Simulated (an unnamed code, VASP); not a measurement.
# HBr: VASP beside the unnamed code

Contents of INCAR:

```
SYSTEM = HBr
ALGO = Fast
EDIFF = 1E-8
ENCUT = 520
GGA = PE
ISIF = 2
ISMEAR = -1
LASPH = .True.
LCHARG = .False.
LEFG = .True.
LREAL = .False.
LWAVE = .False.
NBANDS = 11
NELM = 80
PREC = Accurate
SIGMA = 0.02
```

File KPOINTS:

```
k-points
0
Gamma
  7 7 7
  0 0 0
```

The input POSCAR:

```
HBr
1.0
    0.0000000000      2.8200000000      3.0315000000
    2.7775000000      0.0000000000      3.0315000000
    2.7775000000      2.8200000000      0.0000000000
H Br
1 1
Direct
    0.0000000000      0.0000000000      0.0000000000
    0.5000000000      0.5000000000      0.5000000000
```

Input for the unnamed code:

```yaml
crystal:
  lattice:
    - [0.0, 2.82, 3.0315]
    - [2.7775, 0.0, 3.0315]
    - [2.7775, 2.82, 0.0]
  atoms:
    - { symbol: H, position: [0.0, 0.0, 0.0] }
    - { symbol: Br, position: [0.5, 0.5, 0.5] }
kpoints:
  mp_grid: { grid: [7, 7, 7] }
  band_path:
    path:
      - [0.0, 0.0, 0.0]
      - [0.5, 0.0, 0.5]
      - [0.5, 0.2173402871, 0.7173402871]
      - [0.5, 0.7826597129, 0.2826597129]
      - [0.5, 0.5, 0.0]
      - [0.7913761462, 0.5, 0.2913761462]
      - [0.2086238538, 0.5, 0.7086238538]
      - [0.0, 0.5, 0.5]
      - [0.241090941, 0.741090941, 0.5]
    npoints: 8
scf:
  occupations: { method: fermi_dirac, width: 0.02 }
hamiltonian:
  xc: pbe
  pseudopotentials: { kind: all_electron, datasets: crystal }
output:
  forces: true
  stress: true
  eigenvalues: true
  efg: { contact_densities: true }
```

Alike in both runs: task electric field gradients; functional PBE; k mesh 7 × 7 × 7; occupations fermi-dirac, width 0.02 eV; no spin polarisation.

```csv
,VASP,unnamed code
version,VASP 6.6.1,unnamed code
potentials or method,"VASP PAW PBE potentials, release 64 (H, Br)","all-electron PAW with datasets made for the crystal, scalar-relativistic"
plane-wave cutoff (eV),520,see its input
```

The unnamed code gave:

| Property | Result |
| --- | --- |
| pressure (GPa) | -7.1 |
| largest component of the traceless stress (GPa) | 3.14 |
| Vzz of the field gradient on the site that differs most (V/Å²) | -157.2 |

**Question.** Estimate VASP's values.

**Answer.** Pressure (GPa): -7.1; largest component of the traceless stress (GPa): 3.14; Vzz of the field gradient on the site that differs most (V/Å²): -152.8.

The unnamed code ran all-electron here, so the differences hold the error of VASP's frozen core and of both bases.

Time and hardware:

|  | VASP | unnamed code |
| --- | --- | --- |
| wall time | not given | 3 s |
| run on | 1 core | 1 thread |
| processor | AMD EPYC 9R45 (Zen 5) | AMD EPYC 9R45 (Zen 5) |
| launch command | `mpirun -np 1 vasp_std > vasp.out` | `dft run input.yaml --threads 1 --pin off --max-ram 2048MiB --backend cpu --events-out ev --progress --plain --runs-dir out` |

Each time is that of a single run on a shared host, so it is rough. A time includes anything else that the run computed. The unnamed code was a development build. These times show the scale of the cost.
